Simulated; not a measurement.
Crystal: TaC.

```
Ta C
1.0
     0.00000    2.22300    2.22300
     2.22300    0.00000    2.22300
     2.22300    2.22300    0.00000
Ta C
1 1
Direct
  0.00000 0.00000 0.00000
  0.50000 0.50000 0.50000
```

Base run:

| Property | Result |
| --- | --- |
| Program | unnamed code |
| Functional | RPBE |
| Potentials or basis | all-electron LAPW, scalar-relativistic |
| Cutoff | 330 eV (chosen from the basis error) |
| Basis error allowed | 0.001 eV/atom |
| k mesh | 10 × 10 × 10 |
| Occupations | fermi-dirac, width 0.05 eV |
| Spin | no spin polarisation |

Its results: pressure 10.9 GPa.

Q: The run is repeated on the same cell with these changes: functional from RPBE to PBE; occupations from fermi-dirac, width 0.05 eV to gaussian, width 0.013 eV. What comes out?

A: Pressure 6.5 GPa.

Time and hardware: of two timed runs behind this (inputs of 2 atoms), the shorter took 5.9 s of wall time and the longer 13 s, on one thread of Arm Neoverse V2 or Intel Xeon 6975P-C (Granite Rapids). The hosts were shared, and the program was a development build.
